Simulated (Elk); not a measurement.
MnPt: levels along high-symmetry lines

```yaml
crystal:
  lattice:
    - [2.83000, 0.00000, 0.00000]
    - [0.00000, 2.83000, 0.00000]
    - [0.00000, 0.00000, 3.66000]
  atoms:
    - { symbol: Mn, position: [0.00000, 0.00000, 0.00000] }
    - { symbol: Pt, position: [0.50000, 0.50000, 0.50000] }
```

Atoms are numbered in the order listed.

The geometry is COD entry 1523307, unchecked; take it as a test cell.

Runs of this kind can end on a higher state of the open shell or of the magnetic order, so this needn't be the ground state of the method.

No spin–orbit coupling, which matters for the heavy atoms here.

All numbers below come from Elk 11.2.3 with local patches, DFT, PBE, all-electron APW+lo, Dirac cores, scalar-relativistic bands.

The runs use a Γ-centred 12×12×9 k mesh, Fermi–Dirac smearing of 0.0816 eV, R·Kmax = 8 on the mean sphere radius, lmax = 10, spin-polarised from start moments Mn1 up, ending with a cell moment of 4.19 μB; no run of a second program bears this one out, and levels, gaps and moments can depend on Elk's basis and start.

Points in fractions of the reciprocal vectors of this cell: Γ (0, 0, 0), X (0, 0.5, 0), M (0.5, 0.5, 0), Z (0, 0, 0.5), R (0, 0.5, 0.5), A (0.5, 0.5, 0.5). The path runs Γ–X–M–Γ–Z–R–A–Z–X. Energies are in eV from the Fermi level; (×n) counts levels within 4 meV of each other, which need not be degenerate by symmetry.

Is there a gap?

none: bands cross the Fermi level, a metal.

List the levels between -14 and 8 eV at the symmetry points.


Γ spin-up: -9.33, -6.05, -5.87, -3.28 (×2), -2.61, -1.98, -1.34, -0.43, -0.09 (×2), 2.88
Γ spin-down: -8.94, -5.33, -5.29, -2.31 (×2), -1.05, 0.49, 1.67, 2.51, 2.62 (×2), 3.37
X spin-up: -6.00, -4.35, -4.34, -4.32, -3.11, -2.97, -2.66, -2.12, -1.76, -1.65, 0.24, 1.37
X spin-down: -5.74, -4.10, -4.07, -3.11, -2.46, -1.55, -0.21, 0.13, 1.24, 1.76, 1.77, 3.69
M spin-up: -6.43, -5.69, -5.39 (×2), -0.92, -0.85, -0.41, 0.05 (×2), 0.09, 1.03 (×2), 6.60
M spin-down: -5.93, -4.69, -4.54 (×2), 0.49, 1.45, 1.54 (×2), 2.73, 2.74 (×2), 3.08, 7.76
Z spin-up: -7.24, -5.58, -5.20, -3.55, -2.38, -2.30 (×2), -1.92, -1.88 (×2), -1.39, -1.08
Z spin-down: -7.08, -4.94, -4.60, -2.12, -2.07 (×2), -0.87, -0.27, 1.39 (×2), 1.52, 2.25
R spin-up: -6.30, -6.23, -3.65, -3.49, -3.08, -2.56, -0.99, -0.75, -0.50, -0.41, -0.33, -0.21, 4.34, 6.69
R spin-down: -5.66, -5.62, -2.88, -2.40, -2.31, -0.23, -0.22, 0.84, 0.92, 2.42, 2.57, 2.76, 5.87
A spin-up: -5.54, -4.70 (×2), -3.81, -3.19 (×2), -1.71, -1.69, -0.94, 0.10, 6.72 (×2), 7.04, 7.49, 7.99
A spin-down: -5.33, -4.41 (×2), -1.45, -1.43, -0.75 (×2), 0.50, 2.08, 3.06, 7.17, 7.81 (×2)

Timing: the Elk run behind this (2 atoms in its input) needed 8.1 min on one thread of AMD EPYC 7R32 (Zen 2). Command: `OMP_NUM_THREADS=1 elk`. The host was shared with other jobs, which can slow a run.
